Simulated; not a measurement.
# HCl: energies, forces and stress near the listed structure

Aim: see how energy, forces, stress and gap of HCl answer to random distortions, further strains and shifts, swapped elements, distortions that keep the symmetry. Nothing is relaxed unless a step says so.

Program: an electronic-structure code. Level of theory: DFT PBE, scalar-relativistic, plane waves, PAW. These are calculated values, not measurements.

1 further run of the same task is left out (set aside as unsound or not needed).

## 1. The starting structure

It takes space group Cmc2_1 (No. 36, orthorhombic). The conventional cell has a = 5.825 Å, b = 5.053 Å, c = 5.373 Å, α = 90.00°, β = 90.00°, γ = 90.00°. H (site symmetry m) is surrounded by 1 Cl at 1.25 Å. Around Cl (site symmetry m) lie 1 H at 1.25 Å.

Coordinates:

```cif
data_structure
_symmetry_space_group_name_H-M 'Cmc2_1'
_symmetry_Int_Tables_number 36
_cell_length_a 5.8250
_cell_length_b 5.0530
_cell_length_c 5.3730
_cell_angle_alpha 90.000
_cell_angle_beta 90.000
_cell_angle_gamma 90.000
_cell_volume 158.15
loop_
_atom_site_label
_atom_site_type_symbol
_atom_site_symmetry_multiplicity
_atom_site_Wyckoff_symbol
_atom_site_fract_x
_atom_site_fract_y
_atom_site_fract_z
_atom_site_occupancy
H1 H 4 a 0.50000 0.41900 0.17000 1
Cl1 Cl 4 a 0.50000 0.25000 0.00000 1
```

The structure comes from the Crystallography Open Database.

## 2. One element swapped, cell strained: Cl → F, first probe

The change: F takes all sites of Cl, and lengths are scaled by 0.797 as a first guess of the size; strain xx, yy, zz, yz, xz, xy = +1.2, +1.2, +1.2, +0.0, +0.0, +0.0 %.

Input file input.yaml:

```yaml
crystal:
  lattice:
    - [2.3502328966, -2.0387513865, 0.0]
    - [2.3502328966, 2.0387513865, 0.0]
    - [0.0, 0.0, 4.3357257866]
  atoms:
    - { symbol: H, position: [0.919, 0.081, 0.83] }
    - { symbol: H, position: [0.081, 0.919, 0.33] }
    - { symbol: F, position: [0.75, 0.25, 0.0] }
    - { symbol: F, position: [0.25, 0.75, 0.5] }
basis:
  ecutwfc: 420
kpoints:
  mp_grid: { grid: [6, 6, 4] }
hamiltonian:
  xc: pbe
scf:
  occupations: { method: gaussian, width: 0.1 }
output:
  forces: true
  stress: true
  eigenvalues: true
```

The log of the run, shortened:

```text
[...]
SCF converged after 6 iterations
Free energy (F): -1648.806836 eV
[...]
E sigma→0 (E₀):  -1648.806836 eV
Fermi energy:    -0.913815 eV
[...]
--- Forces (eV/Å), atoms counted from 1 ---
  atom   1  H     -0.00000000     1.48785171     1.50408470
  atom   2  H      0.00000000    -1.48785171     1.50408470
  atom   3  F      0.00000000    -2.07187780    -1.50401925
  atom   4  F     -0.00000000     2.07187780    -1.50401925
[...]
--- Stress (GPa, compression-positive) ---
        0.252993       0.000000      -0.000000
        0.000000     -11.316039       0.000000
       -0.000000       0.000000     -10.675967
  P = ⅓ Tr σ = -7.2463 GPa (-72.463 kbar)
--- Band table (eV; the first three rows and the last of 39) ---
  k-point 0: bands = ["-25.0219", "-24.5208", "-8.5852", "-7.7368", "-4.6870", "-4.5354", "-4.4320", "-4.1326", "2.3049", "8.4008", "9.5786", "13.7198"]
[...]
```

Run time: 1.9 s. Hardware: 1 thread of an Arm CPU, shared host; peak memory 0.27 GiB.

## 3. One element swapped, cell strained: Cl → F

input.yaml, as its differences from that of step 2:

```diff
@@ -13,3 +13,3 @@
 kpoints:
-  mp_grid: { grid: [6, 6, 4] }
+  mp_grid: { grid: [8, 8, 6] }
 hamiltonian:
@@ -17,3 +17,3 @@
 scf:
-  occupations: { method: gaussian, width: 0.1 }
+  occupations: { method: gaussian, width: 0.02 }
 output:
```

The log of the run, shortened:

```text
Warning: RAYON_NUM_THREADS=1 ignored (pool sized by the plan → 1); use --threads N
[...]
Pseudopotentials: kind: paw
Pseudopotential: H, paw, valence charge 1, recommended cutoff 420 eV (normal), H.paw
Pseudopotential: F, paw, valence charge 7, recommended cutoff 420 eV (normal), F.paw
Functional definition: PBE
[...]
Crystal: 4 atoms, lattice volume = 41.550 Å³
Basis set: ecut = 420 eV, 799 PW (Γ), exchange–correlation on 48×48×60 points (8 copies of the dense FFT grid, shifted against one another)
Bands: 12, of which v1, the nominal top of the filled ones, is band 8 counted from 1 (7 counted from 0)
Symmetry: 4 space group operations
Space group: Cmc21 (ITA 36), of the structure as read, at distance tolerance 3.5e-5 Å
k-points: 84 of 384 (time reversal used)
[...]
SCF iter   1: F=—  HF=-1648.807004 eV  |F-HF|=—  |Δ(HF+E_count)|=         —  Δρ=3.86e-3  dr2=2.46e-3  ethr=1.77e-3  ⟨swp⟩=4.8  Hψ=5276  notcnv=0
[...]
SCF iter   6: F=-1648.806971 eV  HF=-1648.806971 eV  |F-HF|=1.91e-9  |Δ(HF+E_count)|=   2.01e-7  Δρ=9.43e-6  dr2=1.25e-8  ethr=6.25e-10  ⟨swp⟩=3.0  Hψ=4121  notcnv=0
[...]
SCF converged after 6 iterations
Free energy (F): -1648.806971 eV
[...]
E sigma→0 (E₀):  -1648.806971 eV
Fermi energy:    -0.913791 eV
[...]
--- Forces (eV/Å), atoms counted from 1 ---
  atom   1  H     -0.00000000     1.48785261     1.50407587
  atom   2  H      0.00000000    -1.48785261     1.50407587
  atom   3  F      0.00000000    -2.07180736    -1.50401015
  atom   4  F     -0.00000000     2.07180736    -1.50401015
[...]
--- Stress (GPa, compression-positive) ---
        0.258149       0.000000      -0.000000
        0.000000     -11.311195       0.000000
       -0.000000       0.000000     -10.673821
  P = ⅓ Tr σ = -7.2423 GPa (-72.423 kbar)
--- Band table (eV; the first three rows and the last of 84) ---
  k-point 0: bands = ["-25.0219", "-24.5208", "-8.5852", "-7.7367", "-4.6870", "-4.5354", "-4.4320", "-4.1325", "2.3050", "8.4008", "9.5786", "13.7198"]
[...]
```

Wall time 3.9 s (1 thread of an Arm CPU, shared host); peak memory 0.31 GiB.

## 4. A distortion that keeps the symmetry

The change: strain xx, yy, zz, yz, xz, xy = -0.9, -2.3, -2.5, +0.0, +0.0, +0.0 %; atoms moved by 0.10 Å root mean square, at most 0.10 Å.

Input file input.yaml:

```yaml
crystal:
  lattice:
    - [2.8862875, -2.467405165, 0.0]
    - [2.8862875, 2.467405165, 0.0]
    - [0.0, 0.0, 5.24077047]
  atoms:
    - { symbol: H, position: [0.9334256958, 0.0665743042, 0.8440193926] }
    - { symbol: H, position: [0.0665743042, 0.9334256958, 0.3440193926] }
    - { symbol: Cl, position: [0.7614347988, 0.2385652012, -0.0140193926] }
    - { symbol: Cl, position: [0.2385652012, 0.7614347988, 0.4859806074] }
basis:
  ecutwfc: 420
kpoints:
  mp_grid: { grid: [6, 6, 4] }
hamiltonian:
  xc: pbe
scf:
  occupations: { method: gaussian, width: 0.02 }
output:
  forces: true
  stress: true
  eigenvalues: true
```

The log of the run, shortened:

```text
Warning: RAYON_NUM_THREADS=1 ignored (pool sized by the plan → 1); use --threads N
[...]
Pseudopotentials: kind: paw
Pseudopotential: H, paw, valence charge 1, recommended cutoff 420 eV (normal), H.paw
Pseudopotential: Cl, paw, valence charge 7, recommended cutoff 420 eV (normal), Cl.paw
Functional definition: PBE
[...]
Crystal: 4 atoms, lattice volume = 74.646 Å³
Basis set: ecut = 420 eV, 1449 PW (Γ), exchange–correlation on 54×54×72 points (8 copies of the dense FFT grid, shifted against one another)
Bands: 12, of which v1, the nominal top of the filled ones, is band 8 counted from 1 (7 counted from 0)
Symmetry: 4 space group operations
Space group: Cmc21 (ITA 36), of the structure as read, at distance tolerance 4.2e-5 Å
k-points: 39 of 144 (time reversal used)
[...]
SCF iter   1: F=—  HF=-2191.499576 eV  |F-HF|=—  |Δ(HF+E_count)|=         —  Δρ=2.16e-3  dr2=1.14e-3  ethr=1.77e-3  ⟨swp⟩=7.0  Hψ=3501  notcnv=0
[...]
SCF iter   6: F=-2191.493584 eV  HF=-2191.493584 eV  |F-HF|=1.07e-10  |Δ(HF+E_count)|=   5.16e-8  Δρ=2.39e-6  dr2=2.34e-9  ethr=3.19e-10  ⟨swp⟩=2.4  Hψ=1841  notcnv=0
[...]
SCF converged after 6 iterations
Free energy (F): -2191.493584 eV
[...]
E sigma→0 (E₀):  -2191.493584 eV
Fermi energy:    1.930456 eV
[...]
--- Forces (eV/Å), atoms counted from 1 ---
  atom   1  H      0.00000000    -5.89841489    -5.20135188
  atom   2  H      0.00000000     5.89841489    -5.20135188
  atom   3  Cl     0.00000000     6.02323333     5.20134215
  atom   4  Cl     0.00000000    -6.02323333     5.20134215
[...]
--- Stress (GPa, compression-positive) ---
        1.342079       0.000000       0.000000
        0.000000      23.297489       0.000000
        0.000000       0.000000      18.507694
  P = ⅓ Tr σ = 14.3824 GPa (143.824 kbar)
--- Band table (eV; the first three rows and the last of 39) ---
  k-point 0: bands = ["-16.2374", "-15.5838", "-6.3750", "-5.7431", "-2.1347", "-1.6678", "-1.5863", "-1.2805", "5.1414", "6.8458", "7.3863", "8.3527"]
[...]
```

Run time: 3.8 s. Hardware: 1 thread of an Arm CPU, shared host; peak memory 0.32 GiB.

## 5. Random moves and strain, cell strained

What differs from the listed cell: strain xx, yy, zz, yz, xz, xy = +0.8, -0.3, +0.9, -1.0, +0.7, +0.0 %; atoms moved by 0.03 Å root mean square, at most 0.04 Å.

Input file input.yaml:

```yaml
crystal:
  lattice:
    - [2.937005, -2.520250425, 0.044516625]
    - [2.9344785, 2.517337925, -0.006013375]
    - [0.03551553, -0.05373, 5.41877796]
  atoms:
    - { symbol: H, position: [0.910970263, 0.0763464752, 0.8274241578] }
    - { symbol: H, position: [0.0854854595, 0.9200973732, 0.3280364787] }
    - { symbol: Cl, position: [0.7503441362, 0.248907366, -0.0011408896] }
    - { symbol: Cl, position: [0.2531984246, 0.754647069, 0.5056802531] }
basis:
  ecutwfc: 420
kpoints:
  mp_grid: { grid: [6, 6, 4] }
hamiltonian:
  xc: pbe
scf:
  occupations: { method: gaussian, width: 0.02 }
output:
  forces: true
  stress: true
  eigenvalues: true
```

The log of the run, shortened:

```text
Warning: RAYON_NUM_THREADS=1 ignored (pool sized by the plan → 1); use --threads N
[...]
Pseudopotentials: kind: paw
Pseudopotential: H, paw, valence charge 1, recommended cutoff 420 eV (normal), H.paw
Pseudopotential: Cl, paw, valence charge 7, recommended cutoff 420 eV (normal), Cl.paw
Functional definition: PBE
[...]
Crystal: 4 atoms, lattice volume = 80.127 Å³
Basis set: ecut = 420 eV, 1573 PW (Γ), exchange–correlation on 54×54×80 points (8 copies of the dense FFT grid, shifted against one another)
Bands: 12, of which v1, the nominal top of the filled ones, is band 8 counted from 1 (7 counted from 0)
Symmetry: 1 space group operations
Space group: P1 (ITA 1), of the structure as read, at distance tolerance 4.3e-5 Å
k-points: 76 of 144 (time reversal used)
[...]
SCF iter   1: F=—  HF=-2192.645049 eV  |F-HF|=—  |Δ(HF+E_count)|=         —  Δρ=1.35e-3  dr2=6.30e-4  ethr=1.77e-3  ⟨swp⟩=7.1  Hψ=6743  notcnv=0
[...]
SCF iter   6: F=-2192.643607 eV  HF=-2192.643607 eV  |F-HF|=2.30e-10  |Δ(HF+E_count)|=   4.49e-9  Δρ=3.66e-6  dr2=5.21e-9  ethr=3.63e-10  ⟨swp⟩=2.4  Hψ=3263  notcnv=0
[...]
SCF converged after 6 iterations
Free energy (F): -2192.643607 eV
[...]
E sigma→0 (E₀):  -2192.643607 eV
Fermi energy:    1.215481 eV
[...]
--- Forces (eV/Å), atoms counted from 1 ---
  atom   1  H     -0.05432841    -1.42784351    -1.56583991
  atom   2  H      0.00037045     0.30640385    -0.32246380
  atom   3  Cl     0.06272161     1.35634325     1.62178047
  atom   4  Cl    -0.00876090    -0.23488499     0.26652897
[...]
--- Stress (GPa, compression-positive) ---
        0.992928       0.112478       0.094333
        0.112478       3.420133       2.325419
        0.094333       2.325420       3.883949
  P = ⅓ Tr σ = 2.7657 GPa (27.657 kbar)
--- Band table (eV; the first three rows and the last of 76) ---
  k-point 0: bands = ["-15.9540", "-15.3594", "-6.4836", "-5.6356", "-2.2273", "-2.0863", "-2.0098", "-1.6554", "4.0864", "5.8317", "6.6247", "7.9999"]
[...]
```

It took 7.3 s on 1 thread of an Arm CPU, shared host; peak memory 0.36 GiB.

Sizes of the forces (eV/Å): H1 2.12, H2 0.44, Cl3 2.12, Cl4 0.36.

## 6. A change within the space group

Against the listed cell: strain xx, yy, zz, yz, xz, xy = -0.8, -1.4, +0.4, +0.0, +0.0, +0.0 %; atoms moved by 0.06 Å root mean square, at most 0.06 Å.

Input file input.yaml:

```yaml
crystal:
  lattice:
    - [2.889986375, -2.490547905, 0.0]
    - [2.889986375, 2.490547905, 0.0]
    - [0.0, 0.0, 5.39459946]
  atoms:
    - { symbol: H, position: [0.9125078817, 0.0874921183, 0.8385597273] }
    - { symbol: H, position: [0.0874921183, 0.9125078817, 0.3385597273] }
    - { symbol: Cl, position: [0.7413885623, 0.2586114377, -0.0085597273] }
    - { symbol: Cl, position: [0.2586114377, 0.7413885623, 0.4914402727] }
basis:
  ecutwfc: 420
kpoints:
  mp_grid: { grid: [6, 6, 4] }
hamiltonian:
  xc: pbe
scf:
  occupations: { method: gaussian, width: 0.02 }
output:
  forces: true
  stress: true
  eigenvalues: true
  populations: true
```

The log of the run, shortened:

```text
Warning: RAYON_NUM_THREADS=1 ignored (pool sized by the plan → 1); use --threads N
[...]
Pseudopotentials: kind: paw
Pseudopotential: H, paw, valence charge 1, recommended cutoff 420 eV (normal), H.paw
Pseudopotential: Cl, paw, valence charge 7, recommended cutoff 420 eV (normal), Cl.paw
Functional definition: PBE
[...]
Crystal: 4 atoms, lattice volume = 77.657 Å³
Basis set: ecut = 420 eV, 1515 PW (Γ), exchange–correlation on 54×54×80 points (8 copies of the dense FFT grid, shifted against one another)
Bands: 12, of which v1, the nominal top of the filled ones, is band 8 counted from 1 (7 counted from 0)
Symmetry: 4 space group operations
Space group: Cmc21 (ITA 36), of the structure as read, at distance tolerance 4.3e-5 Å
k-points: 39 of 144 (time reversal used)
[...]
SCF iter   1: F=—  HF=-2192.224842 eV  |F-HF|=—  |Δ(HF+E_count)|=         —  Δρ=1.61e-3  dr2=6.46e-4  ethr=1.77e-3  ⟨swp⟩=7.0  Hψ=3446  notcnv=0
[...]
SCF converged after 6 iterations
Free energy (F): -2192.221284 eV
[...]
E sigma→0 (E₀):  -2192.221284 eV
Fermi energy:    1.551934 eV
[...]
--- Forces (eV/Å), atoms counted from 1 ---
  atom   1  H      0.00000000    -3.17258976    -3.08203578
  atom   2  H      0.00000000     3.17258976    -3.08203578
  atom   3  Cl     0.00000000     3.11860901     3.08202648
  atom   4  Cl     0.00000000    -3.11860901     3.08202648
[...]
--- Stress (GPa, compression-positive) ---
        1.160437       0.000000       0.000000
        0.000000      12.100725       0.000000
        0.000000       0.000000      11.341926
  P = ⅓ Tr σ = 8.2010 GPa (82.010 kbar)
--- Band table (eV; the first three rows and the last of 39) ---
  k-point 0: bands = ["-16.0916", "-15.5617", "-6.3827", "-5.7990", "-2.2213", "-1.8554", "-1.8357", "-1.4720", "4.5758", "6.5836", "6.7994", "8.1669"]
[...]
--- Löwdin populations: 4 sites ---
  site symbol       q [e]
     0      H      0.7199
     1      H      0.7199
     2     Cl      7.1836
     3     Cl      7.1836
  spilling = 0.012059 (of n_electrons = 16.000000)
```

It took 5.1 s on 1 thread of an Arm CPU, shared host; peak memory 0.32 GiB.

Per atom:

```
atom  Löwdin electrons
  H1              0.72
  H2              0.72
 Cl3              7.18
 Cl4              7.18
```

The Löwdin counts miss 0.19 of the 16 electrons, which the atomic orbitals do not span, so they are no charges.

(Part 1 of 2 ends here.)
